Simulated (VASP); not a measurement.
## Cu3Sn: single point with PBE

The system is Cu3Sn.

```xyz
4
Lattice="0.0000 3.0830 3.0830 3.0830 0.0000 3.0830 3.0830 3.0830 0.0000" Properties=species:S:1:pos:R:3 pbc="T T T"
Sn    0.0000    0.0000    0.0000
Cu    1.5415    1.5415    1.5415
Cu    4.6245    4.6245    4.6245
Cu    3.0830    3.0830    3.0830
```

The cell comes from a database or a generator and needn't be the stable form of this composition.

- Program: VASP 6.6.1
- Task: single point
- Functional: PBE
- Potentials or basis: VASP PAW PBE potentials, release 64 (Sn, Cu)
- Cutoff: 500 eV
- k mesh: 8 × 8 × 8
- Occupations: gaussian, width 0.1 eV
- Spin: no spin polarisation

```yaml
Pressure: 0.3 GPa
Band_gap_on_the_k_mesh: none (metal or under the smearing width)
```

Levels at points of the mesh, in eV from the Fermi level:
```tsv
k point	band 17	band 18	band 19	band 20	band 21	band 22
(0.00, 0.00, 0.00)	1.38	2.17	2.17	2.17	3.33	3.33
(0.50, 0.00, 0.00)	-2.45	1.22	1.22	1.27	2.24	2.24
(0.50, 0.50, 0.00)	-2.56	-2.50	-2.50	0.35	1.14	9.34
```

Run time: 33 s on 1 thread of Intel(R) Xeon(R) Platinum 8375C CPU @ 2.90GHz (Ice Lake), with other jobs on the host, peak memory 0.19 GiB.
